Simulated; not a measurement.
# TlI: the band gap up the ladder of functionals

The task here is to estimate one member of a computed series from the others.

The runs shown are made with an electronic-structure code. PAW datasets, plane waves. (Simulation; spin polarisation is off.)

### The cell

The cell was relaxed beforehand with r2SCAN+rVV10.

It is cubic, Pm-3m (No. 221); conventional cell a = 4.186 Å, 36.69 Å³ an atom. Around Tl lie 8 I at 3.63 Å; around I lie 8 Tl at 3.63 Å.

As a file:

```cif
data_structure
_symmetry_space_group_name_H-M 'Pm-3m'
_symmetry_Int_Tables_number 221
_cell_length_a 4.1864
_cell_length_b 4.1864
_cell_length_c 4.1864
_cell_angle_alpha 90.000
_cell_angle_beta 90.000
_cell_angle_gamma 90.000
_cell_volume 73.37
loop_
_atom_site_label
_atom_site_type_symbol
_atom_site_symmetry_multiplicity
_atom_site_Wyckoff_symbol
_atom_site_fract_x
_atom_site_fract_y
_atom_site_fract_z
_atom_site_occupancy
Tl1 Tl 1 a 0.00000 0.00000 0.00000 1
I1 I 1 b 0.50000 0.50000 0.50000 1
```

The first run:

input.yaml

```yaml
crystal:
  lattice:
    - [4.1864248386, 0.0, 0.0]
    - [0.0, 4.1864248386, 0.0]
    - [0.0, 0.0, 4.1864248386]
  atoms:
    - { symbol: Tl, position: [0.0, 0.0, 0.0] }
    - { symbol: I, position: [0.5, 0.5, 0.5] }
kpoints:
  mp_grid: { grid: [6, 6, 6] }
  band_path:
    path:
      - [[0.0, 0.0, 0.0], [3.291278900654e-52, 0.5, -1.916840361656e-36], [0.5, 0.5, -8.242413555121e-35], [0.0, 0.0, 0.0], [0.5, 0.5, 0.5], [3.291278900654e-52, 0.5, -1.916840361656e-36]]
      - [[0.5, 0.5, 0.5], [0.5, 0.5, -8.242413555121e-35]]
    npoints: 10
hamiltonian:
  xc: pbe
scf:
  occupations: { method: fermi_dirac, width: 0.02 }
  n_extra_bands: 4
output:
  forces: true
  stress: true
  eigenvalues: true
  write_density: true
  write_potential: true
  elf: true
  volumetric_format: npy
```

Run with:

```
> dft run input.yaml --threads 2 --pin off --max-ram 2211MiB --backend cpu --events-out ev --progress --plain --runs-dir out
```

Among the steps run: Band structure with PBE; r2SCAN at the same geometry; HSE06; PBE+SOC at the same geometry; PBE0; Single point with LDA; One-shot GW from PBE; Quasiparticle levels, G0W0@PBE; DDH-PBE0; HSE06+SOC at the same geometry; Single point with LC-ωPBE; Single point with r2SCANh.

One table of the session follows, with a row left open; its other results are not shown here.

```
                     level  gap (eV)
                       PBE      1.59
                    r2SCAN         ?
                     HSE06      2.21
                   PBE+SOC      0.72
                      PBE0      2.84
                       LDA      1.44
G0W0@PBE (219 empty bands)      2.38
G0W0@PBE (543 empty bands)      2.52
                  DDH-PBE0      2.27
                 HSE06+SOC      1.26
                   LC-ωPBE      6.26
                   r2SCANh      2.38
```

**Question.** Estimate the row for r2SCAN.

**Answer.** gap (eV): 1.93. In the column «gap (eV)» it lies between PBE (1.59) and HSE06 (2.21).

Meshes: PBE 6×6×6, r2SCAN 6×6×6, HSE06 4×4×4, PBE+SOC 6×6×6, PBE0 4×4×4, LDA 6×6×6, DDH-PBE0 4×4×4, HSE06+SOC 4×4×4, LC-ωPBE 4×4×4, r2SCANh 4×4×4.

What this shows: PBE+SOC gives the least gap, 0.72 eV, and LC-ωPBE the largest, 6.26 eV. PBE reaches 63 % of the G0W0@PBE value, and r2SCAN 76 %. PBE0 lies 0.63 eV above HSE06, which differs from it by screening the long-range exchange. No extrapolation in bands, cutoff or mesh was made for G0W0.

Limits of these values: Warnings in the runs' records: stress scf threshold loose, stress exchange threshold loose.

Time and hardware: 12 timed runs behind this (inputs of 2 atoms) needed 1.4 s to 6 min of wall time each (median 36 s), on 2 threads (processor not recorded). For example: LDA single point, 1.4 s; PBE band structure, 2 s; r2SCAN single point, 3.3 s; PBE0 single point, 35 s; HSE06 single point, 36 s; r2SCANh single point, 41 s. The times give a sense of scale, and aren't a controlled comparison. The program was a development build.
